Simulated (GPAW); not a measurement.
Runs of GPAW 26.7.0 on BaTiO3. Symmetry: R3m, No. 160, trigonal system. Conventional cell: a = 5.655 Å, b = 5.655 Å, c = 6.955 Å, α = 90.00°, β = 90.00°, γ = 120.00°. Ba (site symmetry 3m) is surrounded by 12 O at 2.79 to 2.89 Å. Ti (site symmetry 3m) has 6 O at 1.87 to 2.14 Å as nearest neighbours. Around O (site symmetry m) lie 2 Ti at 1.87 to 2.14 Å. 

| task | level | potentials or basis | spin | cell | k mesh | cutoff (eV) | smearing | response ecut | response k mesh | response bands | kernels | coarser k mesh | gap on the mesh (eV) | pressure (GPa) | largest force (eV/Å) |
| --- | --- | --- | --- | --- | --- | --- | --- | --- | --- | --- | --- | --- | --- | --- | --- |
| dielectric tensor | PBEsol | PAW data sets generated in the run's folder for this functional, pw | off | as given | 6 × 6 × 6 | 600 | fermi-dirac 0.001 eV | 80 eV | 8 × 8 × 8 | 60 | ["RPA"] | 8 × 8 × 8 | 2.37 | - | - |
| relaxation of cell and atoms | r2SCAN+D3(BJ) | GPAW PAW data sets (gpaw-data 1.2.1), pw | off | relaxed | 4 × 4 × 4 | 800 | fermi-dirac 0.05 eV | - | - | - | - | - | 2.80 | 0.1 | 0.01 |
| band structure | r2SCAN | GPAW PAW data sets (gpaw-data 1.2.1), pw | SOC, no magnetisation | as given | 4 × 4 × 4 | 800 | fermi-dirac 0.05 eV | - | - | - | - | - | (a) | 3.4 | 0.13 |
| dielectric tensor | AM05 | PAW data sets generated in the run's folder for this functional, pw | off | as given | 6 × 6 × 6 | 600 | fermi-dirac 0.001 eV | 80 eV | 8 × 8 × 8 | 60 | ["RPA"] | 8 × 8 × 8 | 2.37 | - | - |
| dielectric tensor | LDA | the program's PAW data sets (release 1.2.1) made for this functional, pw | off | as given | 6 × 6 × 6 | 600 | fermi-dirac 0.001 eV | 80 eV | 8 × 8 × 8 | 60 | ["RPA"] | 8 × 8 × 8 | (b) | - | - |

Question: Estimate the missing entries.

Answer: (a) 2.78; (b) 2.33.

Caveats: spin-orbit coupling is left out, which moves the levels of the heavy elements (some runs); the long-wavelength limit can be off by several per cent where d states take part (some runs); the PAW data sets were made with another functional, which shifts forces and pressure a little (some runs); the real-space grid changes only in steps as the cell moves (some runs); spin-orbit coupling was added after a scalar SCF, so levels and gaps hold it while energy, forces, pressure and moments don't (some runs); this program's spin-orbit splittings come out too wide for heavy elements (some runs).

A k mesh can miss the band edges, and rows without SOC leave out spin-orbit coupling on Ba.

Runs at the PBE level aren't shown here.

Time and hardware: 5 timed runs behind this (inputs of 5 atoms) needed 3.6 to 16 min of wall time each (median 4.6 min), on one thread of various Arm Neoverse and Intel Xeon processors. Of these: r2SCAN band structure, 10 min; r2SCAN+D3(BJ) cell relaxation, 16 min. The times give a sense of scale, and aren't a controlled comparison. The hosts were shared, so the times are rough.
